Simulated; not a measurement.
This Ni3Ge structure is the end of a relaxation. The cell was found from a structure generator's guess, not taken from experiment.

Theory: DFT PBE, scalar-relativistic, plane waves, PAW. Cutoff 420 eV, Γ-centred mesh, Gaussian smearing, no spin polarisation.

```cif
data_structure
_symmetry_space_group_name_H-M 'P 1'
_symmetry_Int_Tables_number 1
_cell_length_a 4.1186
_cell_length_b 4.1186
_cell_length_c 4.1186
_cell_angle_alpha 109.471
_cell_angle_beta 109.471
_cell_angle_gamma 109.471
_cell_volume 53.78
loop_
_atom_site_label
_atom_site_type_symbol
_atom_site_fract_x
_atom_site_fract_y
_atom_site_fract_z
_atom_site_occupancy
Ni1 Ni 0.00000 0.50000 0.50000 1
Ni2 Ni 0.50000 0.00000 0.50000 1
Ni3 Ni 0.50000 0.50000 0.00000 1
Ge1 Ge 0.00000 0.00000 0.00000 1
```

The zero of energy is the elements' standard structures at the same level; no fitted shifts are applied.

Question: Find its symmetry and describe it.

Answer: Im-3m (No. 229). Conventional cell: a = 4.756 Å. Around Ni lie 2 Ge at 2.38 Å and 4 Ni at 2.38 Å; Ge has 6 Ni at 2.38 Å.

Question: How far does it lie from the elements in energy?

Answer: +0.34 eV/atom. The separate elements lie lower, so it is unstable against them.

Question: Is it a metal?

Answer: Yes, bands cross the Fermi level on the 14×14×14 mesh.

The last run used a 14×14×14 mesh for its 4-atom cell and Gaussian smearing of 0.10 eV. Trial moments died out on the coarse mesh, so the last step has no spin; another magnetic start might hold. Symmetry constrained the relaxation, so the result can be a saddle point. Another cell of Ni3Ge relaxed alike, in Pm-3m (a Materials Project cell), lies 0.62 eV/atom lower, so this cell isn't the stable form at this level.

Wall-clock times with 4 atoms in the input, where recorded: PBE single point, 8.8 s; PBE cell relaxation (3 runs), 34 to 50 s each. They ran on one thread of Arm Neoverse V2. Launch command: `dft run input.yaml --threads 1 --pin off --max-ram 2560MiB --backend cpu --events-out ev --progress --plain --runs-dir out`. The times give a sense of scale, and aren't a controlled comparison. The hosts were shared, so the times are rough. The program was a development build.
